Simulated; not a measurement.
SiO2: do the settings matter for the field gradients?

This input was run with an electronic-structure code:

```yaml
crystal:
  lattice:
    - [-5.1085, 3.97895, 2.47825]
    - [5.1085, -3.97895, 2.47825]
    - [5.1085, 3.97895, -2.47825]
  atoms:
    - { symbol: Si, position: [0.8566, 0.60183, 0.45843] }
    - { symbol: Si, position: [0.1434, 0.39817, 0.54157] }
    - { symbol: Si, position: [0.8566, 0.89817, 0.75477] }
    - { symbol: Si, position: [0.1434, 0.10183, 0.24523] }
    - { symbol: O, position: [0.87536, 0.7641, 0.26992] }
    - { symbol: O, position: [0.49418, 0.60544, 0.73008] }
    - { symbol: O, position: [0.87536, 0.10544, 0.61126] }
    - { symbol: O, position: [0.49418, 0.2641, 0.38874] }
    - { symbol: O, position: [0.9661, 0.79157, 0.67453] }
    - { symbol: O, position: [0.11704, 0.29157, 0.32547] }
    - { symbol: O, position: [0.09431, 0.59431, 0.5] }
    - { symbol: O, position: [0.09431, 0.09431, 0.0] }
kpoints:
  mp_grid: { grid: [5, 5, 5] }
scf:
  occupations: { method: fermi_dirac, width: 0.02 }
  max_iter: 50
hamiltonian:
  xc: pbe
  pseudopotentials: { kind: paw }
output:
  forces: true
  stress: true
  populations: true
  efg: { quadrupole_moments_barn: { O: -0.02558 }, contact_densities: true }
basis:
  ecutwfc: 30
```

```sh
dft run input.yaml --threads 1 --pin off --max-ram 2560MiB --backend cpu --events-out ev --progress --plain --runs-dir out
```

It converged. Of its output the block on the nuclei alone is shown, without the SCF iterations, energies, forces and stress (one atom of each set):

```
--- PAW observables at the nuclei: V_zz in 10²¹ V/m², potentials from the cell's mean, atoms counted from 1 ---
  atom   1  Si V_zz =    +0.747426   η = 0.5852   by run symmetry: allowed
            electrostatic potential = -1354.158827 V   contact ρ = none
  atom   5  O  V_zz =    +3.225698   η = 0.2651   by run symmetry: allowed   C_q = -1.9952 MHz
            electrostatic potential = -514.618591 V   contact ρ = none
  atom   9  O  V_zz =    +3.403221   η = 0.2701   by run symmetry: allowed   C_q = -2.1050 MHz
            electrostatic potential = -514.707516 V   contact ρ = none
  atom  11  O  V_zz =    +3.744704   η = 0.1415   by run symmetry: allowed   C_q = -2.3162 MHz
            electrostatic potential = -514.443191 V   contact ρ = none
```

Q: Can these gradients be trusted, and how do they compare with a run on standard settings?

A: No. Against the standard input the change is `basis.ecutwfc`: not typed → 30; `scf.max_iter`: not typed → 50. A site carries the number of its first atom; V_zz in 10²¹ V/m².

```
site  atom  V_zz standard  η standard  V_zz here  η here
  Si     1           0.71        0.89       0.75    0.59
  O5     5           8.80        0.34       3.23    0.27
  O9     9           8.92        0.27       3.40    0.27
 O11    11           9.52        0.18       3.74    0.14
```

The largest change of V_zz along a kept axis is on O11, from 9.52 to 3.74. In per cent, |V_zz| changes by -63 to -61 on O (all sites that start above 2). On Si the largest principal value lies along another axis in the second run, so the two V_zz can't be compared directly. At these positions the changed run has forces up to 51.5 eV/Å, so its atoms aren't at their own equilibrium. Its pressure is -214 GPa, against 3 GPa in the reference run. The gap closes in the changed run, so its gradients also hang on the k-mesh and the smearing. SCF iterations: 7 and 8. New warnings: cutoff below recommended. The changed input holds a cutoff far too low, so its numbers aren't properties of the crystal.

On the reference run: The largest force is 0.4 eV/Å, so the atoms aren't at the calculated equilibrium and relaxing them would move these values.

Timing: of two timed runs behind this (inputs of 12 atoms), the shorter took 2.4 s of wall time and the longer 27 s, on one thread of Arm Neoverse V2. The hosts were shared, and the program was a development build.
